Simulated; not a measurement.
**ZrBrN under changes of volume**

One of the cells (24.481 Å³/atom); the others are scaled copies at fixed shape and fractional positions:

```
CELL_PARAMETERS angstrom
3.49647 0.00000 0.00000
-1.74824 3.02803 0.00000
0.00000 0.00000 13.87354
ATOMIC_POSITIONS crystal
Zr 0.00000 0.00000 0.16380
Zr 0.00000 0.00000 0.83620
Br 0.33333 0.66667 0.68941
Br 0.66667 0.33333 0.31059
N 0.33333 0.66667 0.12092
N 0.66667 0.33333 0.87908
```

The cell comes from a database or a generator and needn't be the stable form of this composition.

```yaml
Program: an electronic-structure code
Functional: PBE
Potentials_or_basis: built-in PAW
Cutoff: "420 eV (not typed: the program's choice for these potentials)"
k_mesh: 9 × 9 × 2
Occupations: fermi-dirac, width 0.05 eV
Spin: no spin polarisation
```

| volume (Å³/atom) | energy over the lowest point (meV/atom) | pressure (GPa) | gap on the mesh (eV) | largest force (eV/Å) |
| --- | --- | --- | --- | --- |
| 23.012 | 17.86 | 5.1 | 2.88 | 0.438 |
| 23.502 | 5.70 | 2.9 | 2.86 | 0.245 |
| 23.991 | 0.00 | 0.9 | 2.85 | 0.068 |
| 24.481 | 0.17 | -0.9 | 2.83 | 0.212 |
| 24.970 | ? | ? | ? | ? |
| 25.460 | 15.74 | -4.0 | 2.78 | 0.543 |
| 25.950 | 30.16 | -5.4 | 2.76 | 0.691 |

Task: What does the run at 24.970 Å³/atom give?

Result: Energy over the lowest point 5.58 meV/atom; pressure -2.6 GPa; gap on the mesh 2.81 eV; largest force 0.384 eV/Å.

Worked out: A Birch-Murnaghan fit of order 3 (a polynomial in V^(-2/3)) to the other rows has its minimum at 24.22 Å³/atom with B0 = V·E''(V) = 90 GPa and B' = 4.2 at fixed shape and positions, which overstates the stiffness. It gives 5.58 meV/atom at 24.970 Å³/atom, against the run's 5.58, and -dE/dV = -2.6 GPa, against -2.6. A straight line through the other rows of the gap, of slope -1.01 eV per unit of ln V, gives 2.80 eV, against the run's 2.81.

Energies are extrapolated to zero smearing.

Caveats: odd divisions of the mesh miss points on the zone boundary, where band edges often lie, so the gap on the mesh can be too wide; this functional lacks dispersion, which binds the layers, so the pressure and a relaxed spacing across them are unreliable.

A mesh can miss the band edges. Spin-orbit coupling on Br, Zr is left out.

Cost: 7 timed runs behind this (PBE single point; inputs of 6 atoms) took 5.4 to 8.4 s of wall time each (median 6.3 s), on 2 threads of Intel Xeon at 2.5 GHz (Skylake/Cascade Lake). Launch command: `dft run input.yaml --threads 2 --pin off --max-ram 5120MiB --backend cpu --events-out ev --progress --plain --runs-dir out`. The hosts were shared, so the times are rough. The program was a development build.
